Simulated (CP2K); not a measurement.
# Ti2O (P-3m1) in CP2K: a series of runs, part 3 of 3

CP2K 2026.2. The steps go on from the part before.

## 5. Single point, PBE

File ti2o_scf.inp:

```
&GLOBAL
  PROJECT ti2o_scf
  RUN_TYPE ENERGY_FORCE
  PRINT_LEVEL LOW
&END GLOBAL
&FORCE_EVAL
  METHOD QS
  STRESS_TENSOR ANALYTICAL
  &DFT
    BASIS_SET_FILE_NAME BASIS_ccGRB_UZH
    POTENTIAL_FILE_NAME POTENTIAL_UZH
    &MGRID
      CUTOFF 700
      REL_CUTOFF 60
      NGRIDS 4
    &END MGRID
    &QS
      METHOD GPW
      EPS_DEFAULT 1.0E-9
    &END QS
    &KPOINTS
      SCHEME MONKHORST-PACK 10 10 6
      GAMMA_CENTERED T
      SYMMETRY T
      SYMMETRY_BACKEND SPGLIB
    &END KPOINTS
    &SCF
      SCF_GUESS ATOMIC
      EPS_SCF 1.0E-6
      MAX_SCF 100
      ADDED_MOS 18
      CHOLESKY OFF
      EPS_EIGVAL 1.0E-7
      &DIAGONALIZATION ON
        ALGORITHM STANDARD
      &END DIAGONALIZATION
      &MIXING ON
        METHOD BROYDEN_MIXING
        ALPHA 0.4
        BETA 1.5
        NBUFFER 8
      &END MIXING
      &SMEAR ON
        METHOD FERMI_DIRAC
        ELECTRONIC_TEMPERATURE [K] 580.226
      &END SMEAR
    &END SCF
    &XC
      &XC_FUNCTIONAL PBE
      &END XC_FUNCTIONAL
    &END XC
    &PRINT
      &KPOINTS ON
      &END KPOINTS
      &MULLIKEN ON
      &END MULLIKEN
      &MO ON
        ENERGIES T
        OCCUPATION_NUMBERS T
        &EACH
          QS_SCF 0
        &END EACH
        ADD_LAST NUMERIC
      &END MO
      &LOWDIN ON
      &END LOWDIN
      &HIRSHFELD ON
        SHAPE_FUNCTION DENSITY
      &END HIRSHFELD
      &E_DENSITY_CUBE ON
        STRIDE 2
      &END E_DENSITY_CUBE
      &V_HARTREE_CUBE ON
        STRIDE 2
      &END V_HARTREE_CUBE
      &ELF_CUBE ON
        STRIDE 2
      &END ELF_CUBE
    &END PRINT
  &END DFT
  &SUBSYS
    &CELL
      A 2.9194000000 0.0000000000 0.0000000000
      B -1.4597000000 2.5282745638 0.0000000000
      C 0.0000000000 0.0000000000 4.7130000000
      PERIODIC XYZ
    &END CELL
    &COORD
      SCALED
      Ti  0.3333333333 0.6666666667 0.7212600000
      Ti  0.6666666667 0.3333333333 0.2787400000
      O   0.0000000000 0.0000000000 0.0000000000
    &END COORD
    &KIND Ti
      BASIS_SET ccGRB-D-q12
      POTENTIAL GTH-PBE-q12
    &END KIND
    &KIND O
      BASIS_SET ccGRB-D-q6
      POTENTIAL GTH-PBE-q6
    &END KIND
    &PRINT
      &ATOMIC_COORDINATES ON
      &END ATOMIC_COORDINATES
      &CELL ON
      &END CELL
    &END PRINT
  &END SUBSYS
  &PRINT
    &FORCES ON
    &END FORCES
    &STRESS_TENSOR ON
    &END STRESS_TENSOR
  &END PRINT
&END FORCE_EVAL
```

Potentials or basis: POTENTIAL_UZH Ti GTH-PBE-q12, O GTH-PBE-q6; ccGRB-D basis.

The run is started by

```sh
$ OMP_NUM_THREADS=1 cp2k.psmp -i ti2o_scf.inp -o ti2o_scf.out
```

ti2o_scf.out:

```text

 CP2K| version string:                                       CP2K version 2026.2
 CP2K| Input file name                                              ti2o_scf.inp

 GLOBAL| Force Environment number                                              1
 GLOBAL| Basis set file name                                     BASIS_ccGRB_UZH
 GLOBAL| Potential file name                                       POTENTIAL_UZH
 GLOBAL| MM Potential file name                                     MM_POTENTIAL
 GLOBAL| Coordinate file name                                      __STD_INPUT__
 GLOBAL| Method name                                                        CP2K
 GLOBAL| Project name                                                   ti2o_scf
 GLOBAL| Run type                                                   ENERGY_FORCE
 GLOBAL| FFT library                                                       FFTW3
[... 6 lines left out ...]
 GLOBAL| Total number of message passing processes                             1
 GLOBAL| Number of threads for this process                                    1
 GLOBAL| CPU model name           Intel(R) Xeon(R) Platinum 8259CL CPU @ 2.50GHz

 CELL| Volume [angstrom^3]:                                            34.786864
 CELL| Vector a [angstrom]:       2.919     0.000     0.000   |a| =     2.919400
 CELL| Vector b [angstrom]:      -1.460     2.528     0.000   |b| =     2.919400
 CELL| Vector c [angstrom]:       0.000     0.000     4.713   |c| =     4.713000
 CELL| Angle (b,c), alpha [degree]:                                    90.000000
 CELL| Angle (a,c), beta  [degree]:                                    90.000000
 CELL| Angle (a,b), gamma [degree]:                                   120.000000
 CELL| Numerically orthorhombic:                                              NO
 CELL| Periodicity                                                           XYZ

 CELL_REF| Volume [angstrom^3]:                                        34.786864
 CELL_REF| Vector a [angstrom     2.919     0.000     0.000   |a| =     2.919400
 CELL_REF| Vector b [angstrom    -1.460     2.528     0.000   |b| =     2.919400
 CELL_REF| Vector c [angstrom     0.000     0.000     4.713   |c| =     4.713000
 CELL_REF| Angle (b,c), alpha [degree]:                                90.000000
 CELL_REF| Angle (a,c), beta  [degree]:                                90.000000
 CELL_REF| Angle (a,b), gamma [degree]:                               120.000000
 CELL_REF| Numerically orthorhombic:                                          NO
 CELL_REF| Periodicity                                                       XYZ
[... 10 lines left out ...]

  Total number of            - Atomic kinds:                                   2
                             - Atoms:                                          3
                             - Shell sets:                                     6
                             - Shells:                                        21
                             - Primitive Cartesian functions:                 21
                             - Cartesian basis functions:                     76
                             - Spherical basis functions:                     65

  Maximum angular momentum of- Orbital basis functions:                        3
                             - Local part of the GTH pseudopotential:          2
                             - Non-local part of the GTH pseudopotential:      3

 MODULE QUICKSTEP: ATOMIC COORDINATES IN ANGSTROM

   Atom Kind Element         X             Y             Z       Z(eff)     Mass
      1    1 Ti   22     -0.000000      1.685516      3.399298  12.0000  47.8670
      2    1 Ti   22      1.459700      0.842758      1.313702  12.0000  47.8670
      3    2 O     8      0.000000      0.000000      0.000000   6.0000  15.9994

 SCF PARAMETERS         Density guess:                                    ATOMIC
                        --------------------------------------------------------
                        max_scf:                                             100
[... 7 lines left out ...]
                        --------------------------------------------------------
                        level_shift [a.u.]:                             0.000000
                        added MOs                                        18    0
                        --------------------------------------------------------
                        Mixing method:                            BROYDEN_MIXING
                                                charge density mixing in g-space
[... 87 lines left out ...]
    11 Broy./Diag. 0.40E+00    6.0     0.00004556      -132.0038481886 -3.43E-04
    12 Broy./Diag. 0.40E+00    6.0     0.00000207      -132.0037373909  1.11E-04
    13 Broy./Diag. 0.40E+00    6.1     0.00000187      -132.0036906717  4.67E-05
    14 Broy./Diag. 0.40E+00    6.0     0.00000076      -132.0036782212  1.25E-05

  *** SCF run converged in    14 steps ***

  Electronic density on regular grids:        -29.9999998757        0.0000001243
  Core density on regular grids:               29.9999999890       -0.0000000110
  Total charge density on r-space grids:        0.0000001133
  Total charge density g-space grids:           0.0000001133

  Overlap energy of the core charge distribution:               0.00000000000000
  Self energy of the core charge distribution:               -254.79386421639103
  Core Hamiltonian energy:                                     65.37510172880063
  Hartree energy:                                              75.74474994361459
  Exchange-correlation energy:                                -18.32939637287162
  Electronic entropic energy:                                  -0.00026930405689
  Fermi energy:                                                 0.49125163306801

  Total energy:                                              -132.00367822117397
  Total energy (extrapolated to T->0):                       -132.00354356914553

 MO| EIGENVALUES AND OCCUPATION NUMBERS FOR K POINT 1
 MO|
 MO|  Index      Eigenvalue [a.u.]        Eigenvalue [eV]             Occupation
 MO|      1              -1.605079             -43.676407               2.000000
 MO|      2              -1.604031             -43.647912               2.000000
 MO|      3              -0.733767             -19.966810               2.000000
 MO|      4              -0.731328             -19.900437               2.000000
 MO|      5              -0.723186             -19.678900               2.000000
 MO|      6              -0.717022             -19.511151               2.000000
[... 532 lines left out ...]
 MO|     32               1.337024              36.382282               0.000000
 MO|     33               1.400789              38.117414               0.000000
 MO| Sum:                                                              31.693107
 MO| E(Fermi):            0.491252 a.u.         13.367637 eV

 [... the levels of further k-points ...]

 The electron density is written in Cube    file format to the file:

 ti2o_scf-ELECTRON_DENSITY-1_0.cube

 !-----------------------------------------------------------------------------!
                     Mulliken Population Analysis

 #  Atom  Element  Kind  Atomic population                           Net charge
       1     Ti       1         11.541033                              0.458967
       2     Ti       1         11.541033                              0.458967
       3     O        2          6.917934                             -0.917934
 # Total charge                             30.000000                 -0.000000

 !-----------------------------------------------------------------------------!

 !-----------------------------------------------------------------------------!
                           Hirshfeld Charges

  #Atom  Element  Kind  Ref Charge     Population                    Net charge
      1       Ti     1      12.000         11.908                         0.092
      2       Ti     1      12.000         11.908                         0.092
      3       O      2       6.000          6.183                        -0.183

  Total Charge                                                           -0.000
 !-----------------------------------------------------------------------------!

 LOWDIN POPULATION ANALYSIS

 #  Atom  Element  Kind  Atomic population                           Net charge
       1     Ti       1         12.280460                             -0.280460
       2     Ti       1         12.280460                             -0.280460
       3     O        2          5.439080                              0.560920
 # Total charge                             30.000000                  0.000000

               ----- ELF is computed on the real space grid -----

 ELF is written in Cube    file format to the file:

 ti2o_scf-ELF_S1-1_0.cube

 ENERGY| Total FORCE_EVAL ( QS ) energy [hartree]           -132.003686421455654

 FORCES| Atomic forces [hartree/bohr]
 FORCES|   Atom     x               y               z               |f|
 FORCES|      1  1.54585269E-09 -7.73581189E-09  2.04300378E-02   2.04300378E-02
 FORCES|      2 -1.48207829E-09  4.39384188E-09 -2.04300162E-02   2.04300162E-02
 FORCES|      3 -6.76784459E-11  3.34918172E-09 -2.16033104E-08   2.18614872E-08
 FORCES| Sum    -3.90404934E-12  7.21171612E-12 -3.05839014E-11
 FORCES| Total atomic force                                       3.16642618E-11

 STRESS| Analytical stress tensor [bar]
 STRESS|                        x                   y                   z
 STRESS|      x        9.92481220703E+04  -5.69637486739E-01  -1.65849250629E-02
 STRESS|      y       -5.69637486739E-01   9.92470277985E+04  -3.64183342023E-01
 STRESS|      z       -1.65849250629E-02  -3.64183342023E-01   1.61634263798E+05
 STRESS| 1/3 Trace                                             1.20043137889E+05
 STRESS| Determinant                                           1.59211061174E+15

 STRESS| Eigenvectors and eigenvalues of the analytical stress tensor [bar]
 STRESS|                        1                   2                   3
 STRESS| Eigenvalues   9.92467850942E+04   9.92483647724E+04   1.61634263800E+05
 STRESS|      x           0.391970107948      0.919977953255     -0.000000265790
 STRESS|      y           0.919977953239     -0.391970107943     -0.000005837463
 STRESS|      z           0.000005474519     -0.000002043590      0.999999999983
```

Run time: 1.9 min. Hardware: 1 thread of Intel Xeon Platinum 8259CL at 2.50GHz (Skylake/Cascade Lake), shared host; peak memory 0.41 GiB.

Results:

```yaml
Free_energy: -3592.0030 eV
Pressure: 12.0 GPa
Largest_force: 1.051 eV/Å
Band_gap_on_the_k_mesh: none (metal or under the smearing width)
Mulliken_charges: Ti +0.46; O -0.92 e
Hirshfeld_charges: Ti +0.09; O -0.18 e
```

Forces in eV/Å, atoms in the order of the input:
```
Ti   0.000  0.000  1.051
Ti   0.000  0.000 -1.051
O    0.000  0.000  0.000
```

Caveat: Mulliken charges move with the basis; the basis of atomic orbitals isn't converged, which shifts pressures, moduli and gaps; semilocal functionals often make such compounds metallic where correlation or magnetic order opens a gap, which also shifts bond lengths; forces of over 1 eV/Å show positions far from the minimum, so gaps and moduli don't describe the material at rest.

## 6. The runs side by side

```tsv
potentials or basis	ADDED_MOS	gap on the mesh (eV)	pressure (GPa)	largest force (eV/Å)
GTH_POTENTIALS Ti GTH-PBE-q12, O GTH-PBE-q6; SZV-MOLOPT-SR-GTH basis	[9]	none	8.5	0.26
GTH_POTENTIALS Ti GTH-PBE-q12, O GTH-PBE-q6; DZVP-MOLOPT-SR-GTH basis	[18]	none	12.3	1.11
POTENTIAL_UZH Ti GTH-PBE-q12, O GTH-PBE-q6; DZVP-MOLOPT-PBE-GTH basis	[18]	none	12.8	1.07
POTENTIAL_UZH Ti GTH-PBE-q12, O GTH-PBE-q6; ccGRB-D basis	[18]	none	12.0	1.05
```

Alike in all rows: task single point; level PBE; no spin polarisation; cell as given; k mesh 10 × 10 × 6; smearing fermi-dirac 0.05 eV.

Caveats: the basis of atomic orbitals isn't converged, which shifts pressures, moduli and gaps; semilocal functionals often make such compounds metallic where correlation or magnetic order opens a gap, which also shifts bond lengths; forces of over 1 eV/Å show positions far from the minimum, so gaps and moduli don't describe the material at rest (some runs); a minimal basis gives rough bond lengths, pressures and levels (some runs).

Absolute energies hang on the potentials; compare differences alone.
